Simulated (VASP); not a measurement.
# Si2N2O (Sinoite) (Cmc2_1) in VASP: a series of runs

The runs below take Si2N2O (Sinoite) through single point, with PBEsol.

Program: VASP 6.6.1. These are calculated values, not measurements. Logs are shortened: lines on timing, memory, paths and dates and some standing lists are left out, and cuts for length are marked.

**1. Starting point**

It takes space group Cmc2_1 (No. 36, orthorhombic). Conventional cell: a = 8.869 Å, b = 5.493 Å, c = 4.849 Å, α = 90.00°, β = 90.00°, γ = 90.00°. Si (site symmetry 1) has 1 O at 1.65 Å and 3 N at 1.67 to 1.76 Å as nearest neighbours. O (site symmetry m) is surrounded by 2 Si at 1.65 Å. N (site symmetry 1) is surrounded by 3 Si at 1.67 to 1.76 Å.

**2. Single point, PBEsol**

INCAR reads:

```
SYSTEM = Si2N2O
PREC = Normal
ENCUT = 450
EDIFF = 1E-4
ISMEAR = 0
SIGMA = 0.05
LREAL = Auto
LASPH = .True.
NELM = 100
ALGO = Normal
ISIF = 2
LWAVE = .False.
LCHARG = .False.
GGA = PS
NBANDS = 35
ADDGRID = .False.
```

KPOINTS reads:

```
regular mesh
0
Gamma
  3 3 3
  0 0 0
```

POSCAR reads:

```
Si2N2O
1.0
    4.4345000000     -2.7465000000      0.0000000000
    4.4345000000      2.7465000000      0.0000000000
    0.0000000000      0.0000000000      4.8490000000
Si O N
4 2 4
Direct
    0.0278000000      0.3338000000      0.2310000000
    0.9722000000      0.6662000000      0.7310000000
    0.6662000000      0.9722000000      0.2310000000
    0.3338000000      0.0278000000      0.7310000000
    0.7875000000      0.2125000000      0.2700000000
    0.2125000000      0.7875000000      0.7700000000
    0.0913000000      0.3441000000      0.8760000000
    0.9087000000      0.6559000000      0.3760000000
    0.6559000000      0.9087000000      0.8760000000
    0.3441000000      0.0913000000      0.3760000000
```

Potentials or basis: VASP PAW PBE potentials, release 64 (Si, O, N).

The run is started by

```bash
cat potpaw_PBE.64/Si/POTCAR potpaw_PBE.64/O/POTCAR potpaw_PBE.64/N/POTCAR > POTCAR
mpirun -np 1 vasp_std > vasp.out
```

OUTCAR:

```text
SYSTEM = Si2N2O
   PREC = Normal
   ENCUT = 450
   EDIFF = 1E-4
   ISMEAR = 0
   LREAL = Auto
   LASPH = .True.
   NELM = 100
   ISIF = 2
   GGA = PS

 Found      8 irreducible k-points:

 Following reciprocal coordinates:
            Coordinates               Weight
  0.000000  0.000000  0.000000      1.000000
  0.333333 -0.000000  0.000000      4.000000
  0.333333  0.333333  0.000000      2.000000
 -0.333333  0.333333  0.000000      2.000000
  0.000000  0.000000  0.333333      2.000000
  0.333333 -0.000000  0.333333      8.000000
   k-points           NKPTS =      8   k-points in BZ     NKDIM =      8   number of bands    NBANDS=     35
   number of dos      NEDOS =    301   number of ions     NIONS =     10
   total plane-waves  NPLWV =  21952
   dimension x,y,z NGX =    28 NGY =   28 NGZ =   28
   dimension x,y,z NGXF=    56 NGYF=   56 NGZF=   56
   ions per type =               4   2   4
   NGX,Y,Z   is equivalent  to a cutoff of   8.92,  8.92,  9.60 a.u.
   NGXF,Y,Z  is equivalent  to a cutoff of  17.85, 17.85, 19.20 a.u.
 SYSTEM =  Si2N2O
   PREC   = normal    normal or accurate (medium, high low for compatibility)
   ISTART =      0    job   : 0-new  1-cont  2-samecut
   ICHARG =      2    charge: 1-file 2-atom 10-const
   ISPIN  =      1    spin polarized calculation?
   LNONCOLLINEAR =      F non collinear calculations
   LSORBIT =      F    spin-orbit coupling
   LASPH  =      T    aspherical Exc in radial PAW
   ENCUT  =  450.0 eV  33.07 Ry    5.75 a.u.   9.02  9.02  8.39*2*pi/ulx,y,z
   NELM   =    100;   NELMIN=  2; NELMDL= -5     # of ELM steps
   EDIFF  = 0.1E-03   stopping-criterion for ELM
   LREAL  =      T    real-space projection
   EDIFFG = 0.1E-02   stopping-criterion for IOM
   NSW    =      0    number of steps for IOM
   IBRION =     -1    ionic relax: 0-MD 1-quasi-New 2-CG
   NFREE  =      0    steps in history (QN), initial steepest desc. (CG)
   ISIF   =      2    stress and relaxation
   ISYM   =      2    0-nonsym 1-usesym 2-fastsym
   POTIM  = 0.5000    time-step for ionic-motion
   TEBEG  =    0.0;   TEEND  =   0.0 temperature during run
   PSTRESS=    0.0 pullay stress
   NELECT =      48.0000    total number of electrons
   NUPDOWN=      -1.0000    fix difference up-down
   EMIN   =  10.00;   EMAX   =-10.00  energy-range for DOS
   EFERMI =   0.00;   METHOD = LEGACY
   ISMEAR =     0;   SIGMA  =   0.05  broadening in eV -4-tet -1-fermi 0-gaus
   EFERMI_NEDOS =   21; number of points for ismear=-14 and -15
   IALGO  =     38    algorithm
   IMIX   =      4    mixing-type and parameters
     AMIX     =   0.40;   BMIX     =  1.00
     AMIX_MAG =   1.60;   BMIX_MAG =  1.00
  volume/ion in A,a.u.               =      11.81        79.71
  Fermi-wavevector in a.u.,A,eV,Ry     =   1.212606  2.291493 20.006192  1.470414
  Thomas-Fermi vector in A             =   2.348085
   LORBIT       =      0    0 simple, 1 ext, 2 COOP (PROOUT), +10 PAW based schemes
   GGA     = PS    functional components
   LHFCALC =     F    Hartree Fock is set to
   AEXX    =    0.0000 exact exchange contribution
   IVDW    =     0    specifies the selected vdW correction
   LEPSILON=     F    determine dielectric tensor
   LRPA    =     F    only Hartree local field effects (RPA)
 non-spin polarized calculation
 Gauss-broadening in eV      SIGMA  =   0.05
  energy-cutoff  :      450.00
  volume of cell :      118.12
 maximum number of plane-waves:      2581
   NGX = 19   NGY = 19   NGZ = 17

 number of electron      48.0000008 magnetization

 Free energy of the ion-electron system (eV)
  ---------------------------------------------------
  ext. energy  EPLUGINS =         0.00000000
  ---------------------------------------------------
  free energy    TOTEN  =       -84.82549387 eV

  energy without entropy =      -84.82549387  energy(sigma->0) =      -84.82549387

 E-fermi :   4.1957     XC(G=0): -10.0106

 val. band max:        3.9643952819   @ k =   0.0000   0.0000   0.0000
 cond. band min:       9.0626935189   @ k =   0.0000   0.0000   0.0000
 fundamental gap:      5.0982982371
 Fermi energy:         4.1957057923

 k-point     1 :       0.0000    0.0000    0.0000
  band No.  band energies     occupation
      1     -15.0672      2.00000
      2     -14.4504      2.00000
      3     -12.2890      2.00000
      4     -10.5661      2.00000
      5     -10.5312      2.00000
      6     -10.4089      2.00000
[... 27 lines left out ...]
     34      13.3743      0.00000
     35      14.0612      0.00000

 k-point     2 :       0.3333   -0.0000    0.0000
  band No.  band energies     occupation
      1     -14.8924      2.00000
      2     -14.4798      2.00000
      3     -12.2663      2.00000
      4     -11.6498      2.00000
      5     -10.2640      2.00000
      6     -10.0216      2.00000
[... 27 lines left out ...]
     34      13.5423      0.00000
     35      13.9677      0.00000

 k-point     3 :       0.3333    0.3333    0.0000
  band No.  band energies     occupation
      1     -14.7879      2.00000
      2     -14.4642      2.00000
      3     -12.8967      2.00000
      4     -10.5313      2.00000
      5     -10.5235      2.00000
      6     -10.3777      2.00000
[... 27 lines left out ...]
     34      13.7208      0.00000
     35      13.8379      0.00000

 k-point     4 :      -0.3333    0.3333    0.0000
  band No.  band energies     occupation
      1     -14.7365      2.00000
      2     -14.4764      2.00000
      3     -12.7609      2.00000
      4     -11.3902      2.00000
      5     -10.2849      2.00000
      6     -10.0611      2.00000
[... 27 lines left out ...]
     34      13.7616      0.00000
     35      13.8648      0.00000

 k-point     5 :       0.0000    0.0000    0.3333
  band No.  band energies     occupation
      1     -14.8881      2.00000
      2     -14.5779      2.00000
      3     -12.0027      2.00000
      4     -11.1318      2.00000
      5     -10.4699      2.00000
      6     -10.4515      2.00000
[... 27 lines left out ...]
     34      13.9142      0.00000
     35      14.0678      0.00000

 k-point     6 :       0.3333   -0.0000    0.3333
  band No.  band energies     occupation
      1     -14.7641      2.00000
      2     -14.5569      2.00000
      3     -11.9307      2.00000
      4     -11.3425      2.00000
      5     -10.9505      2.00000
      6     -10.4999      2.00000
[... 27 lines left out ...]
     34      13.7290      0.00000
     35      14.2781      0.00000

 [... further k-points ...]

------------------------ aborting loop because EDIFF is reached ----------------------------------------

  FORCE on cell =-STRESS in cart. coord.  units (eV):
  Direction    XX          YY          ZZ          XY          YZ          ZX
  --------------------------------------------------------------------------------------
  -------------------------------------------------------------------------------------
  Total       -0.0702382      5.5824183      0.0526203      0.0000000      0.0000000      0.0000000
  in kB       -0.9527467     75.7227736      0.7137690      0.0000000      0.0000000      0.0000000
  external PRESSURE =      25.1612653 kB  Pullay stress =       0.0000000 kB

 VOLUME and BASIS-vectors are now :
 -----------------------------------------------------------------------------
  energy-cutoff  :      450.00
  volume of cell :      118.12
      direct lattice vectors                 reciprocal lattice vectors
     4.434500000 -2.746500000  0.000000000     0.112752283 -0.182049882  0.000000000
     4.434500000  2.746500000  0.000000000     0.112752283  0.182049882  0.000000000
     0.000000000  0.000000000  4.849000000     0.000000000  0.000000000  0.206228088

 POSITION                                       TOTAL-FORCE (eV/Angst)
 -----------------------------------------------------------------------------------
      1.60352      0.84043      1.12012        -1.686981     -0.756849     -1.257383
      7.26548     -0.84043      3.54462         1.686981      0.756849     -1.257383
      7.26548      0.84043      1.12012         1.686981     -0.756849     -1.257383
      1.60352     -0.84043      3.54462        -1.686981      0.756849     -1.257383
      4.43450     -1.57924      1.30923         0.000000     -0.112539      0.131254
      4.43450      1.57924      3.73373         0.000000      0.112539      0.131254
      1.93078      0.69432      4.24772        -0.543766     -0.748942      1.191756
      6.93822     -0.69432      1.82322         0.543766      0.748942      1.191756
      6.93822      0.69432      4.24772         0.543766     -0.748942      1.191756
      1.93078     -0.69432      1.82322        -0.543766      0.748942      1.191756
 -----------------------------------------------------------------------------------
    total drift:                               -0.000000      0.000000     -0.023286

  FREE ENERGIE OF THE ION-ELECTRON SYSTEM (eV)
  ---------------------------------------------------
  free  energy   TOTEN  =       -84.8254938682 eV

  energy  without entropy=      -84.8254938682  energy(sigma->0) =      -84.82549387
```

Wall time 12 s (1 thread of Intel Xeon Platinum 8488C (Sapphire Rapids), shared host); peak memory 0.16 GiB.

The run converged, but some of its settings lie outside the range that counts as converged, so its numbers aren't taken as properties of the crystal.

Results:

* Free energy: -84.8255 eV
* Largest force: 2.236 eV/Å
* Band gap on the k mesh: 5.10 eV, direct

Caveat: the k mesh is coarse (spacing up to 0.45 Å⁻¹), so the values aren't converged; the cutoff is under 1.25 times the usual one of these potentials, so pressure, stress and relaxed cells hold a basis-set (Pulay) error; the PAW data sets were made with another functional, which shifts forces and pressure a little.

**3. Single point, PBEsol**

INCAR reads:

```
SYSTEM = Si2N2O
PREC = Accurate
ENCUT = 700
EDIFF = 1E-7
ISMEAR = 0
SIGMA = 0.05
LREAL = .False.
LASPH = .True.
NELM = 100
ALGO = Normal
ISIF = 2
LWAVE = .False.
LCHARG = .False.
GGA = PS
NBANDS = 35
ADDGRID = .False.
```

KPOINTS is that of step 2.

POSCAR is that of step 2.

Potentials or basis: VASP PAW PBE potentials, release 64 (Si, O, N).

The run is started by

```bash
cat potpaw_PBE.64/Si/POTCAR potpaw_PBE.64/O/POTCAR potpaw_PBE.64/N/POTCAR > POTCAR
mpirun -np 1 vasp_std > vasp.out
```

OUTCAR:

```text
SYSTEM = Si2N2O
   PREC = Accurate
   ENCUT = 700
   EDIFF = 1E-7
   ISMEAR = 0
   LREAL = .False.
   LASPH = .True.
   NELM = 100
   ISIF = 2
   GGA = PS

 Found      8 irreducible k-points:

 Following reciprocal coordinates:
            Coordinates               Weight
  0.000000  0.000000  0.000000      1.000000
  0.333333 -0.000000  0.000000      4.000000
  0.333333  0.333333  0.000000      2.000000
 -0.333333  0.333333  0.000000      2.000000
  0.000000  0.000000  0.333333      2.000000
  0.333333 -0.000000  0.333333      8.000000
   k-points           NKPTS =      8   k-points in BZ     NKDIM =      8   number of bands    NBANDS=     35
[... 313 lines left out ...]

 VOLUME and BASIS-vectors are now :
 -----------------------------------------------------------------------------
  energy-cutoff  :      700.00
  volume of cell :      118.12
      direct lattice vectors                 reciprocal lattice vectors
     4.434500000 -2.746500000  0.000000000     0.112752283 -0.182049882  0.000000000
     4.434500000  2.746500000  0.000000000     0.112752283  0.182049882  0.000000000
     0.000000000  0.000000000  4.849000000     0.000000000  0.000000000  0.206228088

 POSITION                                       TOTAL-FORCE (eV/Angst)
 -----------------------------------------------------------------------------------
      1.60352      0.84043      1.12012        -1.695220     -0.757190     -1.256927
      7.26548     -0.84043      3.54462         1.695220      0.757190     -1.256927
      7.26548      0.84043      1.12012         1.695220     -0.757190     -1.256927
      1.60352     -0.84043      3.54462        -1.695220      0.757190     -1.256927
      4.43450     -1.57924      1.30923         0.000000     -0.109070      0.135180
      4.43450      1.57924      3.73373         0.000000      0.109070      0.135180
      1.93078      0.69432      4.24772        -0.540156     -0.748688      1.189337
      6.93822     -0.69432      1.82322         0.540156      0.748688      1.189337
      6.93822      0.69432      4.24772         0.540156     -0.748688      1.189337
      1.93078     -0.69432      1.82322        -0.540156      0.748688      1.189337
 -----------------------------------------------------------------------------------
    total drift:                               -0.000000     -0.000000     -0.000115

  FREE ENERGIE OF THE ION-ELECTRON SYSTEM (eV)
  ---------------------------------------------------
  free  energy   TOTEN  =       -84.8393902330 eV

  energy  without entropy=      -84.8393902330  energy(sigma->0) =      -84.83939023
```

OSZICAR:

```text
N       E                     dE             d eps       ncg     rms          rms(c)
DAV:   1     0.278767457558E+03    0.27877E+03   -0.28318E+04   560   0.160E+03
DAV:   2    -0.740876000587E+02   -0.35286E+03   -0.33843E+03   731   0.332E+02
DAV:   3    -0.958046827119E+02   -0.21717E+02   -0.21588E+02   728   0.863E+01
DAV:   4    -0.961180394342E+02   -0.31336E+00   -0.31273E+00   704   0.112E+01
DAV:   5    -0.961239825406E+02   -0.59431E-02   -0.59391E-02   712   0.146E+00    0.254E+01
DAV:   6    -0.850517453576E+02    0.11072E+02   -0.36438E+01   704   0.311E+01    0.121E+01
DAV:   7    -0.849112997077E+02    0.14045E+00   -0.20099E+00   760   0.802E+00    0.507E+00
DAV:   8    -0.848432306398E+02    0.68069E-01   -0.10554E-01   704   0.219E+00    0.200E+00
DAV:   9    -0.848374637083E+02    0.57669E-02   -0.29148E-02   664   0.110E+00    0.313E-01
DAV:  10    -0.848383347043E+02   -0.87100E-03   -0.28579E-03   776   0.378E-01    0.163E-01
DAV:  11    -0.848391292514E+02   -0.79455E-03   -0.66526E-04   624   0.154E-01    0.731E-02
DAV:  12    -0.848393705059E+02   -0.24125E-03   -0.26061E-04   696   0.823E-02    0.123E-02
DAV:  13    -0.848393863532E+02   -0.15847E-04   -0.29064E-05   712   0.371E-02    0.859E-03
DAV:  14    -0.848393902141E+02   -0.38608E-05   -0.98056E-06   632   0.171E-02    0.420E-03
DAV:  15    -0.848393902320E+02   -0.17978E-07   -0.24491E-06   736   0.939E-03    0.268E-03
DAV:  16    -0.848393902330E+02   -0.95133E-09   -0.39732E-07   688   0.419E-03
   1 F= -.84839390E+02 E0= -.84839390E+02  d E =-.326825E-11
```

stdout:

```text
POSCAR found type information on POSCAR SiO N
 POSCAR found :  3 types and      10 ions
 scaLAPACK will be used
 -----------------------------------------------------------------------------
|                                                                             |
|                                                                             |
|     You enforced a specific xc type in the INCAR file but a different       |
|     I HOPE YOU KNOW WHAT YOU ARE DOING!                                     |
|                                                                             |
 -----------------------------------------------------------------------------

 LDA part: xc-table for (Slater+PW92), standard interpolation
 POSCAR, INCAR and KPOINTS ok, starting setup
 FFT: planning ... GRIDC
 FFT: planning ... GRID_SOFT
 FFT: planning ... GRID
 WAVECAR not read
 entering main loop
```

Run time: 43 s. Hardware: 1 thread of Intel Xeon Platinum 8488C (Sapphire Rapids), shared host; peak memory 0.3 GiB.

These settings aren't checked as converged: the numbers below hold their error.

Results:

```
Free energy            : -84.8394 eV
Pressure               : 3.4 GPa
Largest force          : 2.242 eV/Å
Band gap on the k mesh : 5.10 eV, direct
```

Caveat: the k mesh is coarse (spacing up to 0.45 Å⁻¹), so the values aren't converged; the PAW data sets were made with another functional, which shifts forces and pressure a little.

**4. The reference run**

An earlier run on the cell as given: functional PBE; potentials or basis VASP PAW PBE potentials, release 64 (Si, O, N); cutoff 520 eV; k mesh 6 × 6 × 6; occupations fermi-dirac, width 0.05 eV; no spin polarisation.

* Pressure: 6.2 GPa
* Largest force: 2.204 eV/Å
* Band gap on the k mesh: 5.21 eV, direct
